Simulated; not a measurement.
Bulk crystal (Sb₂Au) after relaxation:

```cif
data_structure
_symmetry_space_group_name_H-M 'Fm-3m'
_symmetry_Int_Tables_number 225
_cell_length_a 6.8813
_cell_length_b 6.8813
_cell_length_c 6.8813
_cell_angle_alpha 90.000
_cell_angle_beta 90.000
_cell_angle_gamma 90.000
_cell_volume 325.84
loop_
_atom_site_label
_atom_site_type_symbol
_atom_site_symmetry_multiplicity
_atom_site_Wyckoff_symbol
_atom_site_fract_x
_atom_site_fract_y
_atom_site_fract_z
_atom_site_occupancy
Sb1 Sb 8 c 0.25000 0.75000 0.75000 1
Au1 Au 4 a 0.00000 0.00000 0.00000 1
```

Miller indices refer to the conventional cell of Fm-3m (No. 225), a = 6.881 Å, b = 6.881 Å, c = 6.881 Å, α = 90.00°, β = 90.00°, γ = 90.00°.

The (100) slab of 8 planes, 12.0 Å thick with 15 Å of vacuum as cut; outer planes Au (top) and Sb (bottom).

These are results of an electronic-structure code, DFT PBE, scalar-relativistic, plane waves, PAW, not measurements. Settings: cutoff 420 eV, Γ-centred mesh 7×7×1 on the computed 12-atom cell, Gaussian smearing of 0.10 eV; no spin polarisation. A dipole correction removes the field between periodic images along c.

Results for the relaxed slab:

```
Surface energy (mean of both faces)   : 0.47 J/m²
Work function                         : 4.44 eV (top), 4.27 eV (bottom)
Dipole of the slab along +c, per cell : -0.0224 e·Å
```

Relaxation lowers the energy by 0.180 J/m² a face; the largest move is 0.543 Å.

```csv
plane (bottom to top),atoms,"spacing to next, bulk (Å)",relaxed (Å),change (%)
1,Sb2,1.720,1.708,-0.7
2,Au,1.720,1.599,-7.1
3,Sb2,1.720,1.691,-1.7
4,Au,1.720,1.732,+0.7
5,Sb2,1.720,1.710,-0.6
6,Au,1.720,1.756,+2.1
7,Sb2,1.720,1.148,-33.2
8,Au,,,
```

Slabs this thin can still miss converged surface energies by a few hundredths of a J/m² and work functions by about a tenth of an eV. Other terminations of this plane can be more stable.

Spin-orbit coupling is left out, which matters for the bands of heavy elements.

Worked out: the slab's 12 atoms lie 1.390 eV above the same atoms in the bulk. Shared over two faces of 23.68 Å² this is 29.4 meV/Å², and 1 eV/Å² is 16.02 J/m², which gives 0.47 J/m². The cut crosses 4 bonds a cell (neighbours within 10 % of the shortest distances), so each costs 0.35 eV on this count. The top two spacings change in opposite senses (-33.2 and +2.1 %). The faces differ by 0.17 eV because the slab carries a dipole: a dipole layer of p per area A shifts the vacuum level by e·p/(ε0·A) = 180.95 V·Å × 0.0224 e·Å / 23.68 Å² = 0.17 eV.

Wall time of the runs, where recorded: PBE cell relaxation (3 atoms), 5.5 s; PBE single point (2 runs, 3 to 12 atoms), 3.7 to 26 s each; PBE relaxation (12 atoms), 2.3 min. They ran on 4 threads of Arm Neoverse V2. Launch command: `dft run input.yaml --threads 4 --pin off --max-ram 10240MiB --backend cpu --events-out ev --progress --plain --runs-dir out`. This isn't a like-for-like benchmark. The hosts were shared, so the times are rough. The program was a development build.
